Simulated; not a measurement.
## Two inputs for CaH12Cl2O6

Cell: a measured structure from the Crystallography Open Database (COD), ions relaxed with PBE at fixed cell.

Space group P321 (No. 150); a = 7.8760, c = 3.9540 Å, γ = 120.00°.

```
site  Wyckoff  site symmetry       x       y       z
  Ca       1a            32.  0.0000  0.0000  0.0000
  H2       6g              1  0.7654  0.1137  0.5182
  H8       6g              1  0.4359  0.1003  0.0992
  Cl       2d            3..  0.6667  0.3333  0.4030
 O16       3f            .2.  0.7852  0.0000  0.5000
 O19       3e            .2.  0.3110  0.0000  0.0000
```

One atom of each set is listed.

Reference run. All values are calculated (DFT, PBE, plane waves and PAW, scalar-relativistic, 420 eV cutoff, Γ-centred 3×3×5 k-points, Fermi–Dirac smearing 0.02 eV), not measured.

(1) The input is changed as follows: `total_charge`: not typed → -1; `kpoints.mp_grid.grid`: [3, 3, 5] → [2, 2, 2]. What happens to V_zz (10²¹ V/m²) and η?

Answers

(1) 

```tsv
site	V_zz reference	η reference	V_zz changed	η changed
Ca	0.46	0.00	1.01	0.00
H2	3.56	0.11	3.49	0.11
H8	3.57	0.14	3.53	0.14
Cl	-3.26	0.00	-3.90	0.00
O16	-13.33	0.78	-12.58	0.86
O19	-14.83	0.71	-14.35	0.74
```

The largest change of V_zz is on O16, from -13.33 to -12.58. In per cent, |V_zz| changes by -2 to -1 on H, +20 on Cl, -6 to -3 on O (all sites that start above 2). The changed cell holds a charge of -1 on a uniform background, so it isn't the neutral crystal. It has an odd number of electrons and no spin polarisation, so the extra carrier is shared by both spins and spread out, where a real one carries spin and can localise. At these positions, which the reference run relaxed to, the changed run has forces up to 0.5 eV/Å, so its atoms aren't at their own equilibrium. The gap no longer holds the Fermi energy in the changed run, so its gradients also hang on the k-mesh and the smearing. In the changed run the k-mesh is coarser than the standard one, so its values aren't converged ones.

On the reference run: The lattice is static: at room temperature water may turn and average the couplings of its hydrogen.

Time and hardware: of two timed runs behind this (inputs of 21 atoms), the shorter took 4 s of wall time and the longer 26 s, on one thread of AMD EPYC 9R45 (Zen 5). Launch command: `dft run input.yaml --threads 1 --pin off --max-ram 3072MiB --backend cpu --events-out ev --progress --plain --runs-dir out`. The hosts were shared, and the program was a development build.
